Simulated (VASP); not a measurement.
# Settings for SiO₂: self-consistent run

SiO₂, P1 (no. 1), 24 atoms in the cell. R2SCAN; PAW potentials Si, O (PBE set). VASP 6.6.1.

Wanted: energy within 2 meV/atom; forces within 0.01 eV/Å.

What the run is for: forces in a large cell; Accuracy asked: standard; Cell repeated: 1 × 1 × 2.

POSCAR:
```
SiO2
1.0
    4.9820000000      0.0000000000      0.0000000000
    0.0000000000      4.9820000000      0.0000000000
    0.0000000000      0.0000000000     13.9260000000
Si O
8 16
Direct
    0.8001420000      0.2078280000      0.3789870000
    0.7889460000      0.2130550000      0.8696210000
    0.7056700000      0.7004640000      0.2516640000
    0.7001290000      0.6919070000      0.7496990000
    0.2044860000      0.7999250000      0.1229180000
    0.1904830000      0.7976650000      0.6209500000
    0.2865320000      0.3059500000      0.0009080000
    0.2981560000      0.3129760000      0.5001920000
    0.1040230000      0.2392880000      0.4091700000
    0.1006450000      0.2285220000      0.9104160000
    0.2682230000      0.6062840000      0.0322170000
    0.2485560000      0.6010740000      0.5363130000
    0.9032810000      0.7579840000      0.1619980000
    0.8936030000      0.7695540000      0.6590450000
    0.7367540000      0.3932120000      0.2850200000
    0.7449570000      0.3904260000      0.7797310000
    0.6153430000      0.2581080000      0.4633410000
    0.5992560000      0.2547730000      0.9621840000
    0.7644520000      0.9012650000      0.3384340000
    0.7707850000      0.8979500000      0.8377320000
    0.4024930000      0.7471640000      0.2128870000
    0.3899460000      0.7521770000      0.7133340000
    0.2380290000      0.0995060000      0.0883350000
    0.2461320000      0.1037930000      0.5895530000
```

The series start from Plane-wave cutoff (eV): 460; Projection operators (LREAL): Auto, ROPT -0.00025; Precision mode (PREC): Normal; Parallel layout: defaults; Bands a block (NSIM): NSIM=4; Data layout and linear algebra: defaults. Each series keeps the choices made before it, and each single choice may use up half of a tolerance.

## Plane-wave cutoff (eV)

| Plane-wave cutoff (eV) | Energy less reference (meV/atom) | Forces, largest deviation (eV/Å) | SCF iterations | Time (s) |
|---|---|---|---|---|
| 360 | -37.3 | 0.036 | 38 | 32 |
| 400 | -17.6 | 0.061 | 37 | 35 |
| 460 | 2.2 | 0.019 | 33 | 53 |
| 520 | 4.5 | 0.015 | 42 | 58 |
| 640 (reference) | 0.0 | 0.000 | 31 | 51 |

Chosen: 640; the next looser run is off by more than half of the tolerance, so convergence isn't shown beyond this value.

## Projection operators (LREAL)

| Projection operators (LREAL) | Energy less reference (meV/atom) | Forces, largest deviation (eV/Å) | SCF iterations | Time (s) |
|---|---|---|---|---|
| Auto, ROPT -0.005 | -5.8 | 0.201 | 29 | 45 |
| Auto, ROPT -0.002 | -0.4 | 0.122 | 31 | 49 |
| Auto, ROPT -0.001 | -0.3 | 0.123 | 31 | 50 |
| Auto, ROPT -0.0005 | -0.2 | 0.020 | 31 | 48 |
| Auto, ROPT -0.00025 | -0.1 | 0.016 | 31 | 51 |
| Auto, ROPT -0.0001 | -0.2 | 0.004 | 31 | 49 |
| False (reference) | 0.0 | 0.000 | 31 | 58 |

Chosen: Auto, ROPT -0.0001, the loosest value from which every tighter one stays within half of the tolerance.

## Precision mode (PREC)

| Precision mode (PREC) | Energy less reference (meV/atom) | Forces, largest deviation (eV/Å) | SCF iterations | Time (s) |
|---|---|---|---|---|
| SingleN | -1.6 | 0.020 | 30 | 47 |
| Normal | 0.0 | 0.006 | 31 | 49 |
| Accurate (reference) | 0.0 | 0.000 | 31 | 135 |

Chosen: Accurate; the one before it in the list is off by more than half of the tolerance.

## Parallel layout

| Parallel layout | Energy less reference (meV/atom) | Forces, largest deviation (eV/Å) | SCF iterations | Time (s) |
|---|---|---|---|---|
| defaults | 0.0 | 0.000 | 31 | 135 |
| NCORE=2 | 0.0 | 0.000 | 31 | 192 |
| NCORE=4 | 0.0 | 0.000 | 31 | 135 |
| NCORE=8 | 0.0 | 0.001 | 27 | 92 |
| KPAR=2 | 0.0 | 0.000 | 31 | 155 |
| KPAR=2 NCORE=2 | 0.0 | 0.000 | 31 | 133 |
| KPAR=4 | 0.0 | 0.000 | 31 | 203 |
| KPAR=4 NCORE=2 | 0.0 | 0.001 | 27 | 162 |
| NPAR=2 | 0.0 | 0.000 | 31 | 112 |

Chosen: NCORE=8, the fastest of those that stay within half of the tolerance.

## Bands a block (NSIM)

| Bands a block (NSIM) | Energy less reference (meV/atom) | Forces, largest deviation (eV/Å) | SCF iterations | Time (s) |
|---|---|---|---|---|
| NSIM=4 | 0.0 | 0.000 | 27 | 92 |
| NSIM=1 | 0.0 | 0.001 | 32 | 110 |
| NSIM=2 | 0.0 | 0.001 | 34 | 109 |
| NSIM=8 | 0.0 | 0.001 | 31 | 109 |
| NSIM=16 | 0.0 | 0.001 | 26 | 97 |

Chosen: NSIM=4; no other choice that stays within half of the tolerance saves 30 % of the time.

## Data layout and linear algebra

| Data layout and linear algebra | Energy less reference (meV/atom) | Forces, largest deviation (eV/Å) | SCF iterations | Time (s) |
|---|---|---|---|---|
| defaults | 0.0 | 0.000 | 27 | 92 |
| LPLANE=False | 0.0 | 0.000 | 27 | 154 |
| LSCALAPACK=False | 0.0 | 0.000 | 27 | 84 |
| LSCALU=True | 0.0 | 0.000 | 27 | 88 |

Chosen: defaults.

## All choices together

| Input | Energy less reference (meV/atom) | Forces, largest deviation (eV/Å) | Time (s) |
|---|---|---|---|
| the program's defaults (naive) | -12.1 | 0.068 | 14 |
| chosen settings | -0.2 | 0.004 | 92 |
| reference settings throughout | 0.0 | 0.000 | 147 |

The chosen settings stay within the tolerance of the reference run, but the reference itself isn't shown to be converged in: Plane-wave cutoff (eV).

## The input

INCAR:
```
SYSTEM = SiO2
ALGO = Normal
EDIFF = 1E-6
EFERMI = MIDGAP
ENCUT = 640
GGA_COMPAT = .FALSE.
ISIF = 2
ISMEAR = 0
ISYM = 0
LASPH = .TRUE.
LCHARG = .FALSE.
LMIXTAU = .TRUE.
LREAL = Auto
LWAVE = .FALSE.
METAGGA = R2SCAN
NCORE = 8
NELM = 120
NSIM = 4
PREC = Accurate
ROPT = -0.0001 -0.0001
SIGMA = 0.03
```

KPOINTS:
```
k-points
0
Gamma
  3 3 1
```

Commands:
```
cat potpaw_PBE.64/Si/POTCAR potpaw_PBE.64/O/POTCAR > POTCAR
mpirun -np 8 vasp_std > vasp.out
```

Limits: Only the k mesh 3 × 3 × 1 was run, so its error is untested.

The chosen input took VASP 6.6.1 92 s on 8 cores (Intel Xeon 6975P-C (Granite Rapids)), a shared host.

## An input that fails: Gamma-only program on a mesh of k points

VASP's message: You are using the Gamma-point-only version with more than one k-point or some other non-Gamma k-point.

k mesh: 3 × 3 × 1 becomes 2 × 2 × 2.

Changes against the starting input:
```
- NELM = 120
+ NELM = 81
- vasp_std
+ vasp_gam
(KPOINTS)
-k-points
+Automatic mesh
-  3 3 1
+  2 2 2
+  0 0 0
```
